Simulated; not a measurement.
# How much do the gradients of WO3 depend on the method?

Cell: a measured structure from the Crystallography Open Database (COD), its atoms then relaxed with PBE in this cell.

Space group P6/mmm (No. 191); a = 7.2980, c = 3.8990 Å, γ = 120.00°.

| site | Wyckoff | site symmetry | x | y | z |
| --- | --- | --- | --- | --- | --- |
| W | 3f | mmm | 0.5000 | 0.0000 | 0.0000 |
| O4 | 3g | mmm | 0.5000 | 0.0000 | 0.5000 |
| O7 | 6l | mm2 | 0.2116 | 0.4231 | 0.0000 |

One atom of each set is listed.

First run. Computed with an electronic-structure code: DFT, PBE, plane waves and PAW, scalar-relativistic, 420 eV cutoff, Γ-centred 5×5×8 k-points, Fermi–Dirac smearing 0.02 eV.

```csv
site,V_zz (10²¹ V/m²),η
W,18.89,0.51
O4,4.43,0.02
O7,2.00,0.14
```

Second run. The same atoms and settings, except that the functional is r2SCAN and the cutoff is 500 eV.

Question: What does the second run give?

Answer: 

```tsv
site	V_zz	η	change of V_zz
W	19.09	0.49	+0.20
O4	4.76	0.03	+0.33
O7	2.28	0.13	+0.28
```

The largest change of V_zz is on O4, from 4.43 to 4.76. In per cent, |V_zz| changes by +1 on W, +8 to +14 on O (all sites that start above 0.5).

Without spin–orbit coupling the gradients at and beside W can be off by some per cent, at some sites by more.
For the first run: At this cell the PBE pressure is 3.0 GPa (principal stresses up to 9 GPa in size), so it isn't the equilibrium cell of PBE.
For the second run: At this cell the r2SCAN pressure is -2.2 GPa (principal stresses up to 14 GPa in size), so it isn't the equilibrium cell of r2SCAN. The entry's cell may itself be off.

Of two timed runs behind this (inputs of 12 atoms), the shorter needed 7.2 s of wall time and the longer 9.7 s, on 4 threads of Arm Neoverse V2. Launch command: `dft run input.yaml --threads 4 --pin off --max-ram 8192MiB --backend cpu --events-out ev --progress --plain --runs-dir out`. The hosts were shared with other jobs. The program was a development build.
